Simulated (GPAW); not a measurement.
Runs of GPAW 26.7.0 on PrBi. The structure is cubic, space group Fm-3m (No. 225). The conventional cell has a = 6.448 Å, b = 6.448 Å, c = 6.448 Å, α = 90.00°, β = 90.00°, γ = 90.00°. Bi (site symmetry m-3m) has 6 Pr at 3.22 Å as nearest neighbours. Around Pr (site symmetry m-3m) lie 6 Bi at 3.22 Å. 

```tsv
task	level	potentials or basis	spin	U	k mesh	maxiter	band path	band points	data set	spin axis theta (degrees)	other keys	pressure (GPa)	moment (μB)
band structure	PBE+U	GPAW PAW data sets (gpaw-data 1.2.1), pw	collinear, ferromagnetic start	Pr f U = 8 eV	5 × 5 × 5	150	GXWKGLUWLK,UX	80	-	-	-	(b)	2.57
band structure	PBE	JTH PAW 2.0, PBE, pw	collinear, ferromagnetic start	-	5 × 5 × 5	150	GXWKGLUWLK,UX	60	Bi jth, Pr jth	-	-	1.5	(a)
single point	PBE	GPAW PAW data sets (gpaw-data 1.2.1), pw	collinear, ferromagnetic start	-	11 × 11 × 11	50	-	-	-	-	several, not listed	1.9	2.03
band structure	C09-vdW	GPAW PAW data sets (gpaw-data 1.2.1), pw	collinear, ferromagnetic start, SOC	-	5 × 5 × 5	150	GXWKGLUWLK,UX	100	-	54.7	-	-	2.04
```

Alike in all rows: cell as given; cutoff (eV) 800; smearing fermi-dirac 0.05 eV.

Fill in the values left out.

(a) 2.02; (b) 6.5.

Caveats: one-centre terms of the f shell are cut off; the magnetic or orbital state may not be the lowest; the program truncates these outside data sets (some runs); spin-orbit coupling was added after a scalar SCF, so levels and gaps hold it while energy, forces, pressure and moments don't (some runs).

Wall time of the runs with 2 atoms in the input: PBE+U band structure, 5.8 min; PBE single point, 6 min; C09-vdW band structure, 6.5 min; PBE band structure, 6.7 min. They ran on one thread of Arm Neoverse V1. The times give a sense of scale, and aren't a controlled comparison. The hosts were shared, so the times are rough.
